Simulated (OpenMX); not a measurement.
# CrBr2 under changes of volume

One of the cells (29.557 Å³/atom); the others are scaled copies at fixed shape and fractional positions:

```
Br Cr
1.0
     3.74467   -1.83106    0.00000
     3.74467    1.83106    0.00000
    -0.72685    0.00000    6.46595
Br Cr
2 1
Direct
  0.35423 0.35423 0.76677
  0.64577 0.64577 0.23323
  0.00000 0.00000 0.00000
```

The cell is a database's computed one.

```yaml
Program: OpenMX 3.8.5
Functional: LDA
Potentials_or_basis: OpenMX 2013 LDA set, Br7.0-s3p2d2, Cr6.0-s3p2d2, fixed grid of 40 × 40 × 80 points
k_mesh: 9 × 9 × 5
Occupations: fermi-dirac, width 0.05 eV
Spin: collinear spin, ferromagnetic start
Starting_moments: "[0.0, 0.0, 3.0] μB"
```

```tsv
volume (Å³/atom)	energy over the lowest point (meV/atom)	largest force (eV/Å)
27.783	0.00	0.112
28.374	7.46	0.131
28.966	17.84	0.259
29.557	30.81	0.389
30.148	?	?
30.739	63.36	0.627
31.330	82.41	0.734
```

What does the run at 30.148 Å³/atom give?

Energy over the lowest point 46.07 meV/atom; largest force 0.512 eV/Å.

Worked out: A Birch-Murnaghan fit of order 3 (a polynomial in V^(-2/3)) to the other rows has no minimum within the range. It gives 46.07 meV/atom at 30.148 Å³/atom, against the run's 46.07.

Energies are extrapolated to zero smearing.

Caveats: the basis of atomic orbitals isn't converged, which shifts pressures, moduli and gaps.

Run times: 7 timed runs behind this (LDA single point; inputs of 3 atoms) took 2.6 to 3.3 min of wall time each (median 2.8 min), on one thread of Arm Neoverse V2. Launch command: `openmx CrBr2.dat -nt 1 > CrBr2.std`. The hosts were shared with other jobs.
